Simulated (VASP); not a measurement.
# CuCl (P6_3mc) in VASP: further runs

Aim: see how the results for CuCl move with the level of theory and the settings. Levels: PBEsol, HSE06. Tasks: relaxation of cell and atoms.

Everything below comes from runs of VASP 6.6.1. Logs are shortened: lines on timing, memory, paths and dates and some standing lists are left out, and cuts for length are marked.

## (1) The structure

The structure is hexagonal, space group P6_3mc (No. 186). The conventional cell has a = 3.910 Å, b = 3.910 Å, c = 6.420 Å, α = 90.00°, β = 90.00°, γ = 120.00°. Cu (site symmetry 3m) has 4 Cl at 2.38 to 2.47 Å as nearest neighbours. Cl (site symmetry 3m) is surrounded by 4 Cu at 2.38 to 2.47 Å.

## (2) Relaxation of cell and atoms, PBEsol

The input, INCAR:

```
SYSTEM = CuCl
PREC = Accurate
ENCUT = 600
EDIFF = 1E-6
ISMEAR = 0
SIGMA = 0.03
LREAL = .False.
LASPH = .True.
NELM = 80
ALGO = Normal
ISIF = 3
LWAVE = .False.
LCHARG = .False.
GGA = PS
IBRION = 2
NSW = 90
EDIFFG = -0.01
KPAR = 4
```

The input, KPOINTS:

```
Automatic mesh
0
Gamma
  9 9 4
  0 0 0
```

The input, POSCAR:

```
CuCl
1.0
    3.9100000000      0.0000000000      0.0000000000
   -1.9550000000      3.3861593288      0.0000000000
    0.0000000000      0.0000000000      6.4200000000
Cu Cl
2 2
Direct
    0.3333333333      0.6666666667      0.0000000000
    0.6666666667      0.3333333333      0.5000000000
    0.3333333333      0.6666666667      0.3850000000
    0.6666666667      0.3333333333      0.8850000000
```

Potentials or basis: VASP PAW PBE potentials, release 64 (Cu, Cl).

Run with:

```bash
cat potpaw_PBE.64/Cu/POTCAR potpaw_PBE.64/Cl/POTCAR > POTCAR
mpirun -np 4 vasp_std > vasp.out
```

OUTCAR:

```text
SYSTEM = CuCl
   PREC = Accurate
   ENCUT = 600
   EDIFF = 1E-6
   ISMEAR = 0
   LREAL = .False.
   LASPH = .True.
   NELM = 80
   ISIF = 3
   GGA = PS
   IBRION = 2
   NSW = 90
   EDIFFG = -0.01

 ion  position               nearest neighbor table
   1  0.333  0.667  0.000-   4 2.38   4 2.38   4 2.38   3 2.47
   2  0.667  0.333  0.500-   3 2.38   3 2.38   3 2.38   4 2.47
   3  0.333  0.667  0.385-   2 2.38   2 2.38   2 2.38   1 2.47
   4  0.667  0.333  0.885-   1 2.38   1 2.38   1 2.38   2 2.47

  LATTYP: Found a hexagonal cell.
 ALAT       =     3.9100000000
 C/A-ratio  =     1.6419437340

  Lattice vectors:

 A1 = (   3.9100000000,   0.0000000000,   0.0000000000)
 A2 = (  -1.9550000000,   3.3861593288,   0.0000000000)
 A3 = (   0.0000000000,   0.0000000000,   6.4200000000)

Analysis of symmetry for initial positions (statically):
=====================================================================
 Subroutine PRICEL returns:
 Original cell was already a primitive cell.

 Routine SETGRP: Setting up the symmetry group for a
 hexagonal supercell.

 Subroutine GETGRP returns: Found 12 space group operations
 (whereof  6 operations were pure point group operations)
 out of a pool of 24 trial point group operations.

The static configuration has the point symmetry C_3v.
 The point group associated with its full space group is C_6v.

Analysis of symmetry for dynamics (positions and initial velocities):
=====================================================================
 Subroutine PRICEL returns:
 Original cell was already a primitive cell.

 Routine SETGRP: Setting up the symmetry group for a
 hexagonal supercell.

 Subroutine GETGRP returns: Found 12 space group operations
 (whereof  6 operations were pure point group operations)
 out of a pool of 24 trial point group operations.

The dynamic configuration has the point symmetry C_3v.
 The point group associated with its full space group is C_6v.

 Subroutine INISYM returns: Found 12 space group operations
 (whereof  6 operations are pure point group operations),
 and found     1 'primitive' translations

----------------------------------------------------------------------------------------

                                     Primitive cell

  volume of cell :      85.0000

  direct lattice vectors                    reciprocal lattice vectors
     3.910000000  0.000000000  0.000000000     0.255754476  0.147659915  0.000000000
    -1.955000000  3.386159329  0.000000000     0.000000000  0.295319831  0.000000000
     0.000000000  0.000000000  6.420000000     0.000000000  0.000000000  0.155763240

  length of vectors
     3.910000000  3.910000000  6.420000000     0.295319831  0.295319831  0.155763240

  position of ions in fractional coordinates (direct lattice)
     0.333333333  0.666666667  0.000000000
     0.666666667  0.333333333  0.500000000
     0.333333333  0.666666667  0.385000000
     0.666666667  0.333333333  0.885000000

  ion indices of the primitive-cell ions
   primitive index   ion index
                 1           1
                 2           2
                 3           3
                 4           4

----------------------------------------------------------------------------------------

 KPOINTS: Automatic mesh

Automatic generation of k-mesh.
 Grid dimensions read from file:
 generate k-points for:    9    9    4

 Generating k-lattice:

  Cartesian coordinates                     Fractional coordinates (reciprocal lattice)
     0.028417164  0.016406657  0.000000000     0.111111111  0.000000000  0.000000000
     0.000000000  0.032813315  0.000000000     0.000000000  0.111111111  0.000000000
     0.000000000  0.000000000  0.038940810     0.000000000  0.000000000  0.250000000

  Length of vectors
     0.032813315  0.032813315  0.038940810

  Shift w.r.t. Gamma in fractional coordinates (k-lattice)
     0.000000000  0.000000000  0.000000000

 Subroutine IBZKPT returns following result:
 ===========================================

 Found     36 irreducible k-points:

 Following reciprocal coordinates:
            Coordinates               Weight
  0.000000  0.000000  0.000000      1.000000
  0.111111 -0.000000  0.000000      6.000000
  0.222222 -0.000000  0.000000      6.000000
  0.333333 -0.000000  0.000000      6.000000
  0.444444 -0.000000  0.000000      6.000000
  0.111111  0.111111  0.000000      6.000000
[... 16 lines left out ...]
  0.333333  0.222222  0.250000     24.000000
  0.333333  0.333333  0.250000      4.000000
 [... further k-points ...]
   k-points           NKPTS =     36   k-points in BZ     NKDIM =     36   number of bands    NBANDS=     22
   number of dos      NEDOS =    301   number of ions     NIONS =      4
   total plane-waves  NPLWV =  55296
   dimension x,y,z NGX =    32 NGY =   32 NGZ =   54
   dimension x,y,z NGXF=    64 NGYF=   64 NGZF=  108
   ions per type =               2   2
   NGX,Y,Z   is equivalent  to a cutoff of  13.61, 13.61, 13.98 a.u.
   NGXF,Y,Z  is equivalent  to a cutoff of  27.21, 27.21, 27.97 a.u.
 SYSTEM =  CuCl
   PREC   = accura    normal or accurate (medium, high low for compatibility)
   ISTART =      0    job   : 0-new  1-cont  2-samecut
   ICHARG =      2    charge: 1-file 2-atom 10-const
   ISPIN  =      1    spin polarized calculation?
   LNONCOLLINEAR =      F non collinear calculations
   LSORBIT =      F    spin-orbit coupling
   LASPH  =      T    aspherical Exc in radial PAW
   ENCUT  =  600.0 eV  44.10 Ry    6.64 a.u.   7.81  7.81 12.82*2*pi/ulx,y,z
   NELM   =     80;   NELMIN=  2; NELMDL= -5     # of ELM steps
   EDIFF  = 0.1E-05   stopping-criterion for ELM
   LREAL  =      F    real-space projection
   EDIFFG = -.1E-01   stopping-criterion for IOM
   NSW    =     90    number of steps for IOM
   IBRION =      2    ionic relax: 0-MD 1-quasi-New 2-CG
   NFREE  =      1    steps in history (QN), initial steepest desc. (CG)
   ISIF   =      3    stress and relaxation
   ISYM   =      2    0-nonsym 1-usesym 2-fastsym
   POTIM  = 0.5000    time-step for ionic-motion
   TEBEG  =    0.0;   TEEND  =   0.0 temperature during run
   PSTRESS=    0.0 pullay stress
   NELECT =      36.0000    total number of electrons
   NUPDOWN=      -1.0000    fix difference up-down
   EMIN   =  10.00;   EMAX   =-10.00  energy-range for DOS
   EFERMI =   0.00;   METHOD = LEGACY
   ISMEAR =     0;   SIGMA  =   0.03  broadening in eV -4-tet -1-fermi 0-gaus
   EFERMI_NEDOS =   21; number of points for ismear=-14 and -15
   IALGO  =     38    algorithm
   IMIX   =      4    mixing-type and parameters
     AMIX     =   0.40;   BMIX     =  1.00
     AMIX_MAG =   1.60;   BMIX_MAG =  1.00
  volume/ion in A,a.u.               =      21.25       143.40
  Fermi-wavevector in a.u.,A,eV,Ry     =   1.229427  2.323279 20.565067  1.511490
  Thomas-Fermi vector in A             =   2.364314
   LORBIT       =      0    0 simple, 1 ext, 2 COOP (PROOUT), +10 PAW based schemes
   GGA     = PS    functional components
   LHFCALC =     F    Hartree Fock is set to
   AEXX    =    0.0000 exact exchange contribution
   IVDW    =     0    specifies the selected vdW correction
   LEPSILON=     F    determine dielectric tensor
   LRPA    =     F    only Hartree local field effects (RPA)
 conjugate gradient relaxation of ions
 non-spin polarized calculation
 Gauss-broadening in eV      SIGMA  =   0.03
  energy-cutoff  :      600.00
  volume of cell :       85.00
 maximum number of plane-waves:      2854
 NGX is ok and might be reduce to    32
   NGX = 15   NGY = 15   NGZ = 25

--------------------------------------- Ionic step        1  -------------------------------------------

 number of electron      36.0000000 magnetization

 Free energy of the ion-electron system (eV)
  ---------------------------------------------------
  ext. energy  EPLUGINS =         0.00000000
  ---------------------------------------------------
  free energy    TOTEN  =       -13.89530203 eV

  energy without entropy =      -13.89530203  energy(sigma->0) =      -13.89530203

------------------------ aborting loop because EDIFF is reached ----------------------------------------

  FORCE on cell =-STRESS in cart. coord.  units (eV):
  Direction    XX          YY          ZZ          XY          YZ          ZX
  --------------------------------------------------------------------------------------
  -------------------------------------------------------------------------------------
  Total       -3.0033410     -3.0033410     -3.1135634      0.0000000      0.0000000      0.0000000
  in kB      -56.6103782    -56.6103782    -58.6879750      0.0000000      0.0000000      0.0000000
  external PRESSURE =     -57.3029104 kB  Pullay stress =       0.0000000 kB
[... 95 lines left out ...]
  FREE ENERGIE OF THE ION-ELECTRON SYSTEM (eV)
  ---------------------------------------------------
  free  energy   TOTEN  =       -14.1091987900 eV

  energy  without entropy=      -14.1091987900  energy(sigma->0) =      -14.10919879

[... ionic steps 4 to 12 ...]

--------------------------------------- Ionic step       13  -------------------------------------------

 number of electron      36.0000018 magnetization

------------------------ aborting loop because EDIFF is reached ----------------------------------------

  FORCE on cell =-STRESS in cart. coord.  units (eV):
  Direction    XX          YY          ZZ          XY          YZ          ZX
  --------------------------------------------------------------------------------------
  -------------------------------------------------------------------------------------
  Total       -0.1609915     -0.1609915     -0.2071617      0.0000000      0.0000000      0.0000000
  in kB       -3.4489313     -3.4489313     -4.4380391      0.0000000      0.0000000      0.0000000
  external PRESSURE =      -3.7786339 kB  Pullay stress =       0.0000000 kB
[... 61 lines left out ...]
  energy  without entropy=      -14.1230209218  energy(sigma->0) =      -14.12302092

--------------------------------------- Ionic step       15  -------------------------------------------

 number of electron      36.0000014 magnetization

 Free energy of the ion-electron system (eV)
  ---------------------------------------------------
  ext. energy  EPLUGINS =         0.00000000
  ---------------------------------------------------
  free energy    TOTEN  =       -14.12301514 eV

  energy without entropy =      -14.12301514  energy(sigma->0) =      -14.12301514

 E-fermi :   4.5803     XC(G=0):  -9.9762

 val. band max:        4.3907904251   @ k =   0.0000   0.0000   0.0000
 cond. band min:       4.9794802200   @ k =   0.0000   0.0000   0.0000
 fundamental gap:      0.5886897950
 Fermi energy:         4.5802515396

 k-point     1 :       0.0000    0.0000    0.0000
  band No.  band energies     occupation
      1     -12.9390      2.00000
      2     -12.4141      2.00000
      3      -2.7234      2.00000
      4      -0.9009      2.00000
      5      -0.7438      2.00000
      6      -0.7438      2.00000
[... 574 lines left out ...]
      6      -1.4768      2.00000
[... 14 lines left out ...]
     21       9.1748      0.00000
     22      10.7496      0.00000

 [... further k-points ...]

------------------------ aborting loop because EDIFF is reached ----------------------------------------

  FORCE on cell =-STRESS in cart. coord.  units (eV):
  Direction    XX          YY          ZZ          XY          YZ          ZX
  --------------------------------------------------------------------------------------
  -------------------------------------------------------------------------------------
  Total       -0.0137974     -0.0137974     -0.0081272      0.0000000     -0.0000000      0.0000000
  in kB       -0.2972979     -0.2972979     -0.1751195      0.0000000     -0.0000000      0.0000000
  external PRESSURE =      -0.2565718 kB  Pullay stress =       0.0000000 kB
[... 19 lines left out ...]
  FREE ENERGIE OF THE ION-ELECTRON SYSTEM (eV)
  ---------------------------------------------------
  free  energy   TOTEN  =       -14.1230151377 eV

  energy  without entropy=      -14.1230151377  energy(sigma->0) =      -14.12301514

 reached required accuracy - stopping structural energy minimisation
```

Wall time 2.5 min (4 MPI ranks of Intel Xeon Platinum 8488C (Sapphire Rapids), shared host); peak memory 0.26 GiB.

Results:

```
Free energy                            : -14.1230 eV
Relaxed volume                         : 18.59 Å³/atom
Relaxed cell                           : a = 3.723 Å, b = 3.723 Å, c = 6.195 Å, α = 90.00°, β = 90.00°, γ = 120.00°
Space group after relaxing (to 0.05 Å) : P6_3mc (No. 186)
Energy gained by relaxing              : 56.9 meV/atom
Ionic steps                            : 15
Pressure after relaxing                : 0.0 GPa
Band gap on the k mesh                 : 0.59 eV, direct
```

The path:
```
step  energy change (eV)  largest force (eV/Å)  pressure (GPa)  volume (Å³)
   1              0.0000                0.0280           -5.73        85.00
   2             -0.2089                0.1304           -1.09        75.99
   3             -0.2139                0.1496           -0.01        74.62
   4             -0.2138                0.1524            0.15        74.42
   5             -0.2201                0.0968            0.20        74.24
   6             -0.2214                0.0460            0.27        74.10
   7             -0.2214                0.0509            0.24        74.11
   8             -0.2226                0.0417            0.00        74.44
   9             -0.2231                0.0285           -0.47        75.02
  10             -0.2237                0.0267           -0.48        75.01
  11             -0.2252                0.0203           -0.47        74.95
  12             -0.2269                0.0059           -0.42        74.83
  13             -0.2271                0.0005           -0.38        74.79
  14             -0.2277                0.0017            0.15        74.27
  15             -0.2277                0.0015           -0.03        74.36
```

Final structure:
```cif
data_structure
_symmetry_space_group_name_H-M 'P 1'
_symmetry_Int_Tables_number 1
_cell_length_a 3.7230
_cell_length_b 3.7230
_cell_length_c 6.1945
_cell_angle_alpha 90.000
_cell_angle_beta 90.000
_cell_angle_gamma 120.000
_cell_volume 74.36
loop_
_atom_site_label
_atom_site_type_symbol
_atom_site_fract_x
_atom_site_fract_y
_atom_site_fract_z
_atom_site_occupancy
Cu1 Cu 0.33333 0.66667 0.00876 1
Cu2 Cu 0.66667 0.33333 0.50876 1
Cl1 Cl 0.33333 0.66667 0.37624 1
Cl2 Cl 0.66667 0.33333 0.87624 1
```

Caveat: the PAW data sets were made with another functional, which shifts forces and pressure a little; the volume moved by -13 % from the deposited cell, more than functionals usually miss.

## (3) Relaxation of cell and atoms, HSE06

This run uses another cell than the first one, of 18.59 Å³/atom, 0.875 times its volume.

The input, POSCAR:

```
CuCl                                    
1.0
    3.7229576562      0.0000000000      0.0000000000
   -1.8614788281      3.2241759075     -0.0000000000
    0.0000000000     -0.0000000000      6.1945487019
  Cu              Cl            
     2     2
Direct
     0.3333333332999970    0.6666666667000030    0.0087581124771291
     0.6666666667000030    0.3333333332999970    0.5087581124771290
     0.3333333332999970    0.6666666667000030    0.3762418875228688
     0.6666666667000030    0.3333333332999970    0.8762418875228690
```

The input, INCAR.step1:

```
SYSTEM = CuCl
PREC = Accurate
ENCUT = 520
EDIFF = 1E-5
ISMEAR = 0
SIGMA = 0.03
LREAL = .False.
LASPH = .True.
NELM = 80
ALGO = Normal
LWAVE = .True.
LCHARG = .False.
KPAR = 4
GGA = PE
```

The input, INCAR.step2:

```
SYSTEM = CuCl
PREC = Accurate
ENCUT = 520
EDIFF = 1E-6
ISMEAR = 0
SIGMA = 0.03
LREAL = .False.
LASPH = .True.
NELM = 80
ALGO = Normal
ISIF = 3
LWAVE = .False.
LCHARG = .False.
GGA = PE
LHFCALC = .True.
HFSCREEN = 0.2
PRECFOCK = Fast
IBRION = 2
NSW = 25
EDIFFG = -0.01
KPAR = 4
ISTART = 1
```

The input, KPOINTS:

```
Automatic mesh
0
Gamma
  6 6 3
  0 0 0
```

Potentials or basis: VASP PAW PBE potentials, release 64 (Cu, Cl).

Run with:

```bash
cat potpaw_PBE.64/Cu/POTCAR potpaw_PBE.64/Cl/POTCAR > POTCAR
cp INCAR.step1 INCAR
mpirun -np 4 vasp_std > vasp.out
cp INCAR.step2 INCAR
mpirun -np 4 vasp_std > vasp.out
```

It took 70 min on 4 MPI ranks of Intel Xeon Platinum 8488C (Sapphire Rapids), shared host; peak memory 0.33 GiB.

Results (log left out):

```
Free energy                            : -15.1313 eV
Relaxed volume                         : 20.17 Å³/atom
Relaxed cell                           : a = 3.839 Å, b = 3.839 Å, c = 6.322 Å, α = 90.00°, β = 90.00°, γ = 120.00°
Space group after relaxing (to 0.05 Å) : P6_3mc (No. 186)
Energy gained by relaxing              : 21.3 meV/atom
Ionic steps                            : 14
Pressure after relaxing                : 0.0 GPa
Largest force after relaxing           : 0.004 eV/Å
Band gap on the k mesh                 : 2.37 eV, direct
```

Forces in eV/Å, atoms in the order of the input:
```
Cu   0.000  0.000 -0.004
Cu   0.000  0.000 -0.004
Cl   0.000  0.000  0.004
Cl   0.000  0.000  0.004
```

The path:
| step | energy change (eV) | largest force (eV/Å) | pressure (GPa) | volume (Å³) |
| --- | --- | --- | --- | --- |
| 1 | 0.0000 | 0.0124 | 4.49 | 74.36 |
| 2 | -0.0839 | 0.0082 | 0.26 | 80.10 |
| 3 | -0.0843 | 0.0083 | 0.00 | 80.47 |
| 4 | -0.0845 | 0.0152 | 0.06 | 80.49 |
| 5 | -0.0845 | 0.0352 | 0.06 | 80.53 |
| 6 | -0.0846 | 0.0288 | 0.07 | 80.52 |
| 7 | -0.0845 | 0.0216 | 0.06 | 80.50 |
| 8 | -0.0846 | 0.0239 | 0.05 | 80.51 |
| 9 | -0.0846 | 0.0266 | 0.06 | 80.51 |
| 10 | -0.0846 | 0.0272 | 0.06 | 80.51 |
| 11 | -0.0847 | 0.0252 | -0.02 | 80.63 |
| 12 | -0.0848 | 0.0192 | -0.14 | 80.82 |
| 13 | -0.0850 | 0.0154 | -0.03 | 80.77 |
| 14 | -0.0851 | 0.0035 | 0.04 | 80.67 |

Final structure:
```xyz
4
Lattice="3.8387 0.0000 0.0000 -1.9194 3.3244 0.0000 0.0000 0.0000 6.3215" Properties=species:S:1:pos:R:3 pbc="T T T"
Cu    0.0000    2.2163    0.0429
Cu    1.9194    1.1081    3.2036
Cl    0.0000    2.2163    2.3909
Cl    1.9194    1.1081    5.5517
```

Levels at points of the mesh, in eV from the valence-band top:
```
           k point  band 15  band 16  band 17  band 18  band 19  band 20  band 21  band 22
(0.00, 0.00, 0.00)    -0.65    -0.07     0.00     0.00     2.37     4.71     8.72     8.80
(0.50, 0.00, 0.00)    -1.37    -1.35    -0.72    -0.60     5.32     5.85     6.45     7.80
```

Caveat: the PAW data sets were made with another functional, which shifts forces and pressure a little. Zero-point motion and thermal expansion aren't in these numbers.
